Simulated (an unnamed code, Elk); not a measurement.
**BiF3: levels along high-symmetry lines**

```
Bi F
1.0
     0.00000    2.89265    2.89265
     2.89265    0.00000    2.89265
     2.89265    2.89265    0.00000
Bi F
1 3
Direct
  0.00000 0.00000 0.00000
  0.50000 0.50000 0.50000
  0.25000 0.25000 0.25000
  0.75000 0.75000 0.75000
```

Atom numbers follow the list: Bi1, F2, F3, F4.

The structure is an experimental refinement, used without relaxation.

No spin–orbit coupling, which matters for the heavy atoms here.

The calculation used DFT, TB-mBJ exchange potential with LDA correlation, all-electron APW+lo, Dirac cores, scalar-relativistic bands (Elk 11.2.3 with local patches).

Sampling and basis: a Γ-centred 8×8×8 k mesh, Fermi–Dirac smearing of 0.0136 eV, R·Kmax = 8 on the mean sphere radius, lmax = 10, no spin polarisation; the energy settled, though the test on the potential was never met; the unnamed code's LAPW agrees with Elk's plain run of this crystal within 0.15 eV in the gap (where the two part, Elk's levels and gaps are left out).

Points in fractions of the reciprocal vectors of this cell: Γ (0, 0, 0), X (0.5, 0, 0.5), U (0.625, 0.25, 0.625), K (0.375, 0.375, 0.75), L (0.5, 0.5, 0.5), W (0.5, 0.25, 0.75). The path joins them by straight lines in the order Γ–X–U–K–Γ–L–W–X; legs that retrace an earlier one aren't tabulated. Energies are in eV from the top of the valence band.

Task: Metal or insulator at this level of theory?

Result: An insulator or semiconductor: gap 5.52 eV, indirect from W (0.5, 0.25, 0.75) to the line Γ–X (0.5, 0, 0.5).

Task: Tabulate bands 14 to 21, counted from the lowest band of the run, along the path.

Result: 
| k (1/Å) | point | band 14 | band 15 | band 16 | band 17 | band 18 | band 19 | band 20 | band 21 |
| --- | --- | --- | --- | --- | --- | --- | --- | --- | --- |
| 0.00 | Γ | -2.87 | -2.87 | -0.77 | -0.77 | -0.77 | 7.27 | 7.27 | 7.27 |
| 0.22 |  | -2.82 | -2.78 | -0.65 | -0.65 | -0.58 | 6.79 | 7.35 | 7.35 |
| 0.43 |  | -2.69 | -2.56 | -0.42 | -0.42 | -0.19 | 5.93 | 7.55 | 7.55 |
| 0.65 |  | -2.53 | -2.25 | -0.23 | -0.23 | -0.09 | 5.52 | 7.80 | 7.80 |
| 0.87 |  | -2.38 | -1.81 | -0.53 | -0.13 | -0.13 | 5.72 | 8.00 | 8.00 |
| 1.09 | X | -2.29 | -1.24 | -1.17 | -0.10 | -0.10 | 5.92 | 8.07 | 8.07 |
| 1.21 |  | -2.29 | -1.28 | -1.05 | -0.10 | -0.09 | 5.98 | 7.96 | 8.02 |
| 1.34 |  | -2.30 | -1.36 | -0.82 | -0.12 | -0.10 | 6.15 | 7.68 | 7.88 |
| 1.47 | U | -2.32 | -1.41 | -0.60 | -0.16 | -0.15 | 6.41 | 7.31 | 7.69 |
| 1.64 |  | -2.33 | -1.45 | -0.49 | -0.26 | -0.09 | 6.56 | 7.10 | 7.61 |
| 1.80 |  | -2.35 | -1.48 | -0.37 | -0.37 | -0.06 | 6.72 | 6.90 | 7.58 |
| 1.97 |  | -2.33 | -1.45 | -0.49 | -0.26 | -0.09 | 6.56 | 7.10 | 7.61 |
| 2.14 | K | -2.32 | -1.41 | -0.60 | -0.16 | -0.15 | 6.41 | 7.31 | 7.69 |
| 2.37 |  | -2.38 | -1.29 | -0.35 | -0.35 | -0.25 | 6.62 | 6.98 | 7.31 |
| 2.60 |  | -2.52 | -1.49 | -0.40 | -0.30 | -0.23 | 6.18 | 7.07 | 7.41 |
| 2.83 |  | -2.68 | -2.08 | -0.57 | -0.42 | -0.15 | 6.30 | 7.05 | 7.49 |
| 3.06 |  | -2.82 | -2.63 | -0.71 | -0.64 | -0.50 | 6.90 | 7.18 | 7.35 |
| 3.29 | Γ | -2.87 | -2.87 | -0.77 | -0.77 | -0.77 | 7.27 | 7.27 | 7.27 |
| 3.48 |  | -2.90 | -2.68 | -0.71 | -0.71 | -0.57 | 7.05 | 7.25 | 7.25 |
| 3.66 |  | -2.98 | -2.21 | -0.57 | -0.57 | -0.24 | 6.60 | 7.20 | 7.20 |
| 3.85 |  | -3.09 | -1.66 | -0.41 | -0.41 | -0.12 | 6.22 | 7.16 | 7.16 |
| 4.04 |  | -3.19 | -1.26 | -0.29 | -0.29 | -0.18 | 6.02 | 7.14 | 7.14 |
| 4.23 | L | -3.24 | -1.14 | -0.24 | -0.24 | -0.21 | 5.96 | 7.14 | 7.14 |
| 4.42 |  | -2.94 | -1.17 | -0.28 | -0.26 | -0.23 | 6.10 | 7.10 | 7.20 |
| 4.61 |  | -2.58 | -1.29 | -0.34 | -0.33 | -0.17 | 6.42 | 7.01 | 7.38 |
| 4.80 |  | -2.35 | -1.48 | -0.37 | -0.37 | -0.06 | 6.72 | 6.90 | 7.58 |
| 5.00 | W | -2.27 | -1.58 | -0.38 | -0.38 | 0.00 | 6.85 | 6.85 | 7.67 |
| 5.18 |  | -2.27 | -1.48 | -0.63 | -0.21 | -0.02 | 6.36 | 7.40 | 7.77 |
| 5.36 |  | -2.29 | -1.32 | -0.96 | -0.13 | -0.07 | 6.04 | 7.87 | 7.97 |
| 5.54 | X | -2.29 | -1.24 | -1.17 | -0.10 | -0.10 | 5.92 | 8.07 | 8.07 |

Task: What is the character of the state at the top of the valence band on the path?

Result: F p 90 % inside the spheres, with 8 % between them (or in higher l).

Task: What is the character of the state at the bottom of the conduction band on the path?

Result: Bi p 51 %, F s 5 %, F p 4 % inside the spheres, with 37 % between them (or in higher l).

Run times: 3 timed runs behind this (inputs of 4 atoms; 1 unconverged or failed); wall time, each on one thread (processor not recorded). Among them: unnamed code, 31 s. The unnamed code was a development build.
